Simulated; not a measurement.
What does the program print for the nuclei with this input?

The cell is a Materials Project structure (computed, not necessarily an observed phase).

```yaml
crystal:
  lattice:
    - [4.868805, -4.355074, 0.0]
    - [4.868805, 4.355074, 0.0]
    - [-1.898052, 0.0, 4.991341]
  atoms:
    - { symbol: Li, position: [0.258479, 0.741521, 0.25] }
    - { symbol: Li, position: [0.741521, 0.258479, 0.75] }
    - { symbol: Ga, position: [0.898556, 0.101444, 0.25] }
    - { symbol: Ga, position: [0.101444, 0.898556, 0.75] }
    - { symbol: Si, position: [0.387127, 0.2059, 0.262372] }
    - { symbol: Si, position: [0.612873, 0.7941, 0.737628] }
    - { symbol: Si, position: [0.2059, 0.387127, 0.762372] }
    - { symbol: Si, position: [0.7941, 0.612873, 0.237628] }
    - { symbol: O, position: [0.644179, 0.645121, 0.448594] }
    - { symbol: O, position: [0.645121, 0.644179, 0.948594] }
    - { symbol: O, position: [0.355821, 0.354879, 0.551406] }
    - { symbol: O, position: [0.354879, 0.355821, 0.051406] }
    - { symbol: O, position: [0.029576, 0.198298, 0.644032] }
    - { symbol: O, position: [0.372738, 0.892245, 0.671489] }
    - { symbol: O, position: [0.970424, 0.801702, 0.355968] }
    - { symbol: O, position: [0.198298, 0.029576, 0.144032] }
    - { symbol: O, position: [0.801702, 0.970424, 0.855968] }
    - { symbol: O, position: [0.627262, 0.107755, 0.328511] }
    - { symbol: O, position: [0.892245, 0.372738, 0.171489] }
    - { symbol: O, position: [0.107755, 0.627262, 0.828511] }
kpoints:
  mp_grid: { grid: [4, 4, 5] }
scf:
  occupations: { method: fermi_dirac, width: 0.02 }
hamiltonian:
  xc: r2scan
  pseudopotentials: { kind: paw }
output:
  forces: true
  stress: true
  populations: true
  efg:
    quadrupole_moments_barn: { Li: -0.0401, Ga: 0.107, O: -0.02558 }
    contact_densities: true
```

```sh
dft run input.yaml --threads 1 --pin off --max-ram 2560MiB --backend cpu --events-out ev --progress --plain --runs-dir out
```

Of the output, the block on the nuclei alone is shown; the set-up, the SCF iterations, energies, forces and stress are cut. One atom of each set with nearly equal values is shown.

```
--- PAW observables at the nuclei: V_zz in 10²¹ V/m², potentials from the cell's mean, atoms counted from 1 ---
  atom   1  Li V_zz =    -0.098213   η = 0.4720   by run symmetry: allowed   C_q = +0.0952 MHz
            electrostatic potential = -170.127434 V   contact ρ = 93.919459 e/Å³
  atom   3  Ga V_zz =    +1.605782   η = 0.5857   by run symmetry: allowed   C_q = +4.1546 MHz
            electrostatic potential = -4129.995747 V   contact ρ = 187204.680066 e/Å³
  atom   5  Si V_zz =    -2.384868   η = 0.4163   by run symmetry: allowed
            electrostatic potential = -1356.633565 V   contact ρ = 12780.520027 e/Å³
  atom   9  O  V_zz =    +8.915609   η = 0.1422   by run symmetry: allowed   C_q = -5.5145 MHz
            electrostatic potential = -621.568003 V   contact ρ = 2148.911167 e/Å³
  atom  13  O  V_zz =    -6.198457   η = 0.6588   by run symmetry: allowed   C_q = +3.8339 MHz
            electrostatic potential = -621.500724 V   contact ρ = 2150.521703 e/Å³
  atom  14  O  V_zz =    +8.161984   η = 0.1610   by run symmetry: allowed   C_q = -5.0484 MHz
            electrostatic potential = -622.243306 V   contact ρ = 2149.997473 e/Å³
```

The run took 55 s of wall time (55 s of CPU time) and 1.1 GiB at its peak, on 1 thread of Intel Xeon 6975P-C (Granite Rapids) (x86_64; 48 cores open to the job, memory cap 2.5 GiB, no GPU), a shared host with a load of 0.7 a core.

At this cell the r2SCAN pressure is -7 GPa, so with r2SCAN the cell would shrink if it were relaxed. The entry's cell may itself be off. The largest force is 0.3 eV/Å, so the atoms aren't at the calculated equilibrium and relaxing them would move these values. With these PAW files V_zz is typically within 2 to 3 % of all-electron values, but misses above 10 % occur on Li.
